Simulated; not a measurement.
# HgPd: pressure against volume

HgPd, P4/mmm, a = 3.070 Å, c = 3.818 Å. The structure is a COD entry; whether it is the stable form wasn't checked. The program: PBE, PAW, 420 eV, Γ-centred 14×14×12 mesh on 2 atoms, Gaussian smearing 0.10 eV; no spin polarisation. Shape and atoms are relaxed at each volume; pressure is positive in compression.

| V (Å³/atom) | P (GPa) |
| --- | --- |
| 15.833 | ? |
| 16.373 | 14.35 |
| 16.912 | 8.57 |
| 17.452 | 3.86 |
| 17.992 | 0.00 |
| 18.532 | -3.13 |
| 19.071 | -5.66 |
| 19.791 | -8.27 |

Problem. Take V0 = 17.992 Å³/atom, fit the third-order Birch–Murnaghan form to the other rows, and predict the missing pressure.

Solution. With the Eulerian strain f = ½[(V0/V)^(2/3) − 1] and y = P/[3f(1 + 2f)^(5/2)], the form is the line y = B0 + 1.5 B0 (B0′ − 4) f. Rows (f, y): 0.03244, 126.0; 0.02107, 122.3; 0.01026, 119.2; -0.00976, 112.3; -0.01904, 109.2; -0.03078, 105.0. Means f = 0.0006983, y = 115.67; Σ(Δf)² = 0.003004, ΣΔfΔy = 0.9955; the slope is their ratio. y = 115.4 + 331.4 f GPa, so B0 = 115.4 GPa and B0′ = 4 + 2 × (331.4)/(3 × 115.4) = 5.91. At V = 15.833, f = 0.04448, y = 130.14 and P = 21.49 GPa. The run gave 21.42 GPa, so the fit is 0.07 GPa too high, a small miss on the scale of the series.

Spin–orbit coupling is left out, which can shift energies with elements as heavy as these.

Cost: 8 runs of about 3.1 core-minutes in all, on Arm Neoverse V2 (shared hosts).